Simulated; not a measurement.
SrAg₅, settings compared

Run with:

```bash
dft run input.yaml --threads 1 --pin off --max-ram 2560MiB --backend cpu --events-out ev --progress --plain --runs-dir out
```

The input file (plane waves):

```yaml
crystal:
  lattice:
    - [2.872625, 4.975528, 0.0]
    - [-2.872625, 4.975528, 0.0]
    - [0.0, 0.0, 4.676178]
  atoms:
    - { symbol: Ag, position: [0.3333, 0.3334, 0.0] }
    - { symbol: Ag, position: [0.6666, 0.6667, 0.0] }
    - { symbol: Ag, position: [0.5, 0.5, 0.5] }
    - { symbol: Ag, position: [0.5, 0.0, 0.5] }
    - { symbol: Ag, position: [0.0, 0.5, 0.5] }
    - { symbol: Sr, position: [0.0, 0.0, 0.0] }
  symmetry: { tolerance: 0.0003 }
kpoints:
  mp_grid: { grid: [4, 4, 4], shift: [0, 0, 0] }
magnetization:
  spin_polarized: false
scf:
  occupations: { method: fermi_dirac }
hamiltonian:
  pseudopotentials: { kind: paw }
  xc: pbe
basis:
  ecutwfc: 420
output:
  forces: true
  stress: true
  eigenvalues: true
```

Origin of the cell: a database entry, scaled a little.

The smearing width isn't typed, so it takes its default of 0.1 eV.

Output of this run (shortened):

```
Warning: the atoms were moved onto the symmetric positions of the space group found under crystal.symmetry.tolerance 3.0e-4 (fractional; no operation is sought that the atoms, as they stand i […]
Pseudopotentials: kind: paw
Pseudopotential: Ag, paw, valence charge 19, recommended cutoff 420 eV (normal), Ag.paw
Pseudopotential: Sr, paw, valence charge 10, recommended cutoff 420 eV (normal), Sr.paw
Functional definition: PBE
  exchange = pbe_x(kappa = kappa, mu = beta*pi^2/3)
  correlation = pbe_c(beta = beta)
Crystal: 6 atoms, lattice volume = 133.672 Å³
Basis set: ecut = 420 eV, 2667 PW (Γ), exchange–correlation on 80×80×64 points (8 copies of the dense FFT grid, shifted against one another)
Bands: 63, of which v1, the nominal top of the filled ones, is band 53 counted from 1 (52 counted from 0)
Symmetry: 24 space group operations
Space group: P6/mmm (ITA 191), of the structure as read, at distance tolerance 1.5e-3 Å
[… 5 lines left out …]
Initial density: superposition of atomic densities (neutral atoms: chi_scale 0, normalization atom), corrected by the library's trained network
Functional: x = pbe(κ = 0.804, μ = 0.219515), c = pbe(β = 0.066725)
SCF iter   1: F=—  HF=-41498.145099 eV  Δρ=2.13e-3  dr2=1.89e-2  defer=4
SCF iter   2: F=—  HF=-41498.147695 eV  Δρ=1.19e-3  dr2=2.13e-3  defer=8
SCF iter   3: F=—  HF=-41498.147614 eV  Δρ=7.17e-4  dr2=6.13e-4  defer=8
SCF iter   4: F=—  HF=-41498.147495 eV  Δρ=1.77e-4  dr2=6.37e-5  defer=8
SCF iter   5: F=—  HF=-41498.147481 eV  Δρ=5.43e-5  dr2=1.01e-5  defer=8
SCF iter   6: F=—  HF=-41498.147482 eV  Δρ=2.68e-5  dr2=1.70e-6  defer=8
SCF iter   7: F=—  HF=-41498.147482 eV  Δρ=1.93e-5  dr2=7.19e-7  defer=8
SCF iter   8: F=-41498.147482 eV  HF=-41498.147482 eV  Δρ=2.40e-6  dr2=1.23e-8
SCF 1 converged in 8 iterations: F = -41498.147482 eV  dr2 = 1.23e-8
SCF converged after 8 iterations
Free energy (F): -41498.147482 eV
Harris-Foulkes:  -41498.147482 eV  (|F-HF|=3.83e-9)
Internal energy: -41498.045112 eV  (E = F + TS)
E sigma→0 (E₀):  -41498.096297 eV
Entropy (-TS):   -0.102369 eV (-17.062 meV/atom)
Fermi energy:    13.182832 eV
--- Per-component energies (eV) ---
  E_band       = -1629.859031
  E_kinetic    = 2880.066423
  E_local      = -15502.228061  (includes V_loc(G=0)·N_el)
  E_nonlocal   = 599.444563
  E_hartree    = 6912.768170
  E_xc         = -1097.365110
  E_vxc        = -1335.970658  (∫ρ·V_xc dr)
  E_paw        = -22203.233965  (= ΣΔE_a)
  E_vpaw       = -2096.702544  (= ΣTr[D̂ρ^β])
  E_aug_tail   = 0.001585  (compensation charges beyond the density's cutoff)
  E_ewald      = -13087.498717
  E_smearing   = -0.102369  (= −TS)
  Σ components = -41498.147482   (vs F -41498.147482, Δ=0.00e0)
--- Forces (eV/Å), atoms counted from 1 ---
  atom   1  Ag     0.000000    -0.000000    -0.000000
  atom   2  Ag    -0.000000     0.000000     0.000000
  atom   3  Ag     0.000000     0.000000     0.000000
  atom   4  Ag     0.000000     0.000000     0.000000
  atom   5  Ag    -0.000000     0.000000     0.000000
  atom   6  Sr     0.000000     0.000000     0.000000
  max |Σ_I F_I| component: 5.78e-19 eV/Å
--- Stress (GPa, compression-positive) ---
       -0.388103      -0.000000      -0.000000
       -0.000000      -0.388103       0.000000
       -0.000000       0.000000       1.345225
  P = ⅓ Tr σ = 0.1897 GPa (1.897 kbar)
```

The same input was run again with these changes:

1. `hamiltonian.dispersion` default → d4; `kpoints.mp_grid.grid` [4, 4, 4] → [5, 5, 5]
2. `kpoints.mp_grid.shift` [0, 0, 0] → [0.5, 0.5, 0.5]; `magnetization` { spin_polarized: false } → { spin_polarized: true } (starts: flip); typed moments: none
3. `scf.occupations.method` fermi_dirac → tetrahedron; `scf.mixing.algorithm` default → msr1; `scf.mixing.beta` default → 0.3; `scf.mixing.ndim` default → 8; `scf.n_extra_bands` default → 2
4. `hamiltonian.xc` pbe → scan0x; `scf.max_iter` default → 60

```json
{"run": "base", "end": "converged", "SCF iterations": "8", "P (GPa)": "0.19", "max force component (eV/Å)": "0.000", "moment (μB)": "–", "ΔE(σ→0) (meV/atom)": "0"}
{"run": "1", "end": "converged", "SCF iterations": "7", "P (GPa)": "-2.50", "max force component (eV/Å)": "0.000", "moment (μB)": "–", "ΔE(σ→0) (meV/atom)": "–"}
{"run": "2", "end": "converged", "SCF iterations": "13", "P (GPa)": "0.13", "max force component (eV/Å)": "0.048", "moment (μB)": "0.00", "ΔE(σ→0) (meV/atom)": "-7.93"}
{"run": "3", "end": "converged", "SCF iterations": "8", "P (GPa)": "0.10", "max force component (eV/Å)": "0.000", "moment (μB)": "–", "ΔE(σ→0) (meV/atom)": "-8.76"}
{"run": "4", "end": "input refused", "SCF iterations": "0", "P (GPa)": "–", "max force component (eV/Å)": "–", "moment (μB)": "–", "ΔE(σ→0) (meV/atom)": "–"}
```

Energies are compared only where functional, datasets, charge and starting cell are the same.

Caveats of the base run: no moments, though an odd count or open d shells may carry them; the k mesh is coarse if the cell is a metal.

Run 2: spin is on but no moment was typed; the k mesh keeps only part of the crystal's symmetry.
Run 3: forces and stress under tetrahedra may miss the slope of the energy.

The base run took 4.5 s on 1 thread of AMD EPYC 7R13 Processor (Zen 3) (shared host), peak memory 0.47 GiB, from the program's own first density.
